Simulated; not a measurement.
Starting structure, Co put at a hollow S-S-S site (MoS2, R-3m (No. 166), (0 0 1) face):

```yaml
crystal:
  lattice:
    - [6.26692, 0.00000, 0.00000]
    - [-3.13346, 5.42731, 0.00000]
    - [0.00000, 0.00000, 28.16469]
  atoms:
    - { symbol: S, position: [0.50000, 0.50000, 0.30180] }
    - { symbol: S, position: [0.50000, 0.00000, 0.30180] }
    - { symbol: S, position: [0.00000, 0.50000, 0.30180] }
    - { symbol: S, position: [0.00000, 0.00000, 0.30180] }
    - { symbol: Mo, position: [0.33333, 0.16667, 0.35871] }
    - { symbol: Mo, position: [0.33333, 0.66667, 0.35871] }
    - { symbol: Mo, position: [0.83333, 0.16667, 0.35871] }
    - { symbol: Mo, position: [0.83333, 0.66667, 0.35871] }
    - { symbol: S, position: [0.66667, 0.33333, 0.41562] }
    - { symbol: S, position: [0.66667, 0.83333, 0.41562] }
    - { symbol: S, position: [0.16667, 0.33333, 0.41562] }
    - { symbol: S, position: [0.16667, 0.83333, 0.41562] }
    - { symbol: S, position: [0.83333, 0.66667, 0.51211] }
    - { symbol: S, position: [0.83333, 0.16667, 0.51211] }
    - { symbol: S, position: [0.33333, 0.66667, 0.51211] }
    - { symbol: S, position: [0.33333, 0.16667, 0.51211] }
    - { symbol: Mo, position: [0.66667, 0.33333, 0.56918] }
    - { symbol: Mo, position: [0.66667, 0.83333, 0.56918] }
    - { symbol: Mo, position: [0.16667, 0.33333, 0.56918] }
    - { symbol: Mo, position: [0.16667, 0.83333, 0.56918] }
    - { symbol: S, position: [0.00000, 0.50000, 0.62621] }
    - { symbol: S, position: [0.00000, 0.00000, 0.62621] }
    - { symbol: S, position: [0.50000, 0.50000, 0.62621] }
    - { symbol: S, position: [0.50000, 0.00000, 0.62621] }
    - { symbol: Co, position: [0.33333, 0.66667, 0.67734] }
```

Method: DFT PBE+D3(BJ), scalar-relativistic, plane waves, PAW. Plane waves to 420 eV, a k mesh through Γ of 6×6×1 on the computed 25-atom cell and Gaussian smearing (0.10 eV); collinear spin. The cell repeats along c with a dipole correction in the vacuum.

Atoms 1, 2, 3, 4, 5, 6, 7, 8, 9, 10, 11, 12 (counted from 1) are held. The cell is fixed. Force threshold 0.03 eV/Å.

```
step E − E_final (eV) largest force (eV/Å)
   1             1.789                 1.085
   2             1.660                 1.014
   3             1.499                 0.479
   4             1.272                 0.886
   5             0.820                 1.724
   6             0.418                 1.291
   7             0.198                 0.349
   8             0.109                 1.108
   9             0.035                 0.467
  10             0.019                 0.509
  11             0.000                 0.021
```

**Question.** What is the final structure?

**Answer.**
```xyz
25
Lattice="6.2669 0.0000 0.0000 -3.1335 5.4273 0.0000 0.0000 0.0000 28.1647" Properties=species:S:1:pos:R:3 pbc="T T T"
S     1.5667    2.7137    8.5000
S     3.1335    0.0000    8.5000
S    -1.5667    2.7137    8.5000
S     0.0000    0.0000    8.5000
Mo    1.5667    0.9046   10.1029
Mo    0.0000    3.6182   10.1029
Mo    4.7002    0.9046   10.1029
Mo    3.1335    3.6182   10.1029
S     3.1335    1.8091   11.7058
S     1.5667    4.5228   11.7058
S     0.0000    1.8091   11.7058
S    -1.5667    4.5228   11.7058
S     3.1335    3.6790   14.5983
S     4.7529    0.8741   14.5983
S     0.0000    3.6182   14.3803
S     1.5140    0.8741   14.5983
Mo    3.1335    1.8091   15.9925
Mo    1.3780    4.4138   16.1404
Mo    0.0000    2.0270   16.1404
Mo   -1.3780    4.4138   16.1404
S    -1.7179    2.6264   17.8328
S     0.0000    0.0000   17.5305
S     1.7179    2.6264   17.8328
S     3.1335    0.1745   17.8328
Co    0.0000    3.6182   18.2554
```

The end is the local minimum or symmetric point that this start leads to.

The state reached may not be the lowest one. The cell holds one magnetic atom, so it can only be ferromagnetic; an antiferromagnetic order may lie lower. An atom lies near a switch of its D3 coefficient C6 between reference coordination numbers, so the dispersion energy changes steeply there and can make or shift the minimum.

The reference crystal is a form of MoS2, which isn't its usual structure.

Cost: 1 run of about 100 core-minutes, on Arm Neoverse V1 (shared hosts).